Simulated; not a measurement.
A plane-wave DFT run (scalar-relativistic PAW potentials unless the input names others): input and command.

```yaml
crystal:
  lattice:
    - [3.1431208285, 0.0, 0.0]
    - [0.0, 6.5400926057, 0.0]
    - [0.0, 0.0, 26.7645412968]
  atoms:
    - { symbol: Mo, position: [0.5, 0.8845106974, 0.2802215034], spin: 1.0 }
    - { symbol: S, position: [0.0, 0.6170850377, 0.2966349274], spin: 1.0 }
    - { symbol: S, position: [0.0, 0.0748681501, 0.3289419666] }
    - { symbol: Mo, position: [0.0, 0.769026021, 0.3779306359] }
    - { symbol: S, position: [0.5, 0.5016003613, 0.3943440599] }
    - { symbol: S, position: [0.5, 0.9593834736, 0.4266510991] }
    - { symbol: Mo, position: [0.5, 0.6535413446, 0.4756397684] }
    - { symbol: S, position: [0.0, 0.3861156849, 0.4920531924] }
    - { symbol: S, position: [0.0, 0.8438987972, 0.5243602316] }
    - { symbol: Mo, position: [0.0, 0.5380566682, 0.5733489009] }
    - { symbol: S, position: [0.5, 0.2706310085, 0.5897623249] }
    - { symbol: S, position: [0.5, 0.7284141208, 0.6220693641] }
    - { symbol: Mo, position: [0.5, 0.4225719918, 0.6710580334] }
    - { symbol: S, position: [0.0, 0.1551463321, 0.6874714574], spin: 1.0 }
    - { symbol: S, position: [0.0, 0.6129294444, 0.7197784966], spin: 1.0 }
basis:
  ecutwfc: 420
kpoints:
  mp_grid: { grid: [8, 4, 1] }
hamiltonian:
  Xc: pbesol
scf:
  occupations: { method: gaussian, width: 0.05 }
  max_iter: 60
output:
  forces: true
  eigenvalues: true
  stress: true
magnetization:
  spin_polarized: true
efield:
  axis: 3
  dipole_correction: true
  ramp_width: 0.04
```

```bash
dft run input.yaml --threads 2 --pin off --max-ram 5120MiB --backend cpu --events-out ev --progress --plain --runs-dir out
```

**Question.** What will the program do with this input?

**Answer.** The program refuses it, because of a misspelt key (the key hamiltonian.xc typed as Xc). With the key spelt rightly it is accepted.

Abridged log:
```
Error: YAML parse error: error: line 27 column 3: unknown field `Xc`, expected one of xc, dispersion, noncollinear_xc, pseudopotentials, hubbard, deformation_potential_offset, integrals
  --> <input>:27:3
   |
25 |   mp_grid: { grid: [8, 4, 1] }
26 | hamiltonian:
27 |   Xc: pbesol
   |   ^ unknown field `Xc`, expected one of xc, dispersion, noncollinear_xc, pseudopotentials, hubbard, deformation_potential_offset, integrals
28 | scf:
29 |   occupations: { method: gaussian, width: 0.05 }
   |
```